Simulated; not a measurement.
Equation of state of Mo2N

A database entry relaxed whole under r2SCAN (I4_1/amd):

```
CELL_PARAMETERS angstrom
-2.12680 2.12680 3.96833
2.12680 -2.12680 3.96833
2.12680 2.12680 -3.96833
ATOMIC_POSITIONS crystal
Mo 0.26334 0.26334 0.00000
Mo 0.01334 0.51334 0.50000
Mo 0.48666 0.98666 0.50000
Mo 0.73666 0.73666 0.00000
N 0.00000 0.00000 0.00000
N 0.75000 0.25000 0.50000
```

The cell was scaled uniformly, its shape held, and the atoms relaxed at each volume with plane-wave PAW DFT (r2SCAN, 500 eV, 10×10×10 Γ-centred mesh, fermi-dirac occupations of width 0.100 eV; no spin, no spin-orbit coupling). One row is withheld.

| volume (Å³/atom) | energy over the lowest (meV/atom) | pressure (GPa) |
| --- | --- | --- |
| 11.249 | 46.8 | 22.48 |
| 11.488 | ? | ? |
| 11.727 | 4.6 | 6.65 |
| 11.967 | 0.0 | -0.04 |
| 12.206 | 4.9 | -6.06 |
| 12.445 | 18.3 | -11.42 |
| 12.685 | 39.2 | -16.21 |

Fit the pressures of the other rows to the third-order Birch-Murnaghan form.

With f = [(V₀/V)^(2/3) − 1]/2 and P = 3B₀f(1 + 2f)^(5/2)[1 + 3(B₀′ − 4)f/2], least squares gives V₀ = 11.96 Å³ an atom, B₀ = 317 GPa and B₀′ = 4.5; the rows miss the fit by 0.01 GPa. The slope of the energies differs from these pressures by 0.18 GPa, since they are taken to zero smearing while pressures follow the free energy.

What does the withheld row hold?

The fit gives 14.12 GPa at 11.488 Å³; the run gave 14.14 GPa and 19.8 meV an atom.

Caveats: the shape of the cell was held, so B₀ is an upper bound where the axes differ in stiffness; 0 K, fixed nuclei; the symmetry was kept, and this need not be the phase that is stable at 0 K; one mesh for all volumes; pressure is positive in compression.

Cost: 8 timed runs behind this (inputs of 6 atoms) took 72 s to 1.7 min of wall time each (median 88 s), on 2 threads of Arm Neoverse V1. Launch command: `dft run input.yaml --threads 2 --pin off --max-ram 5632MiB --backend cpu --events-out ev --progress --plain --runs-dir out`. The hosts were shared, and the program was a development build.
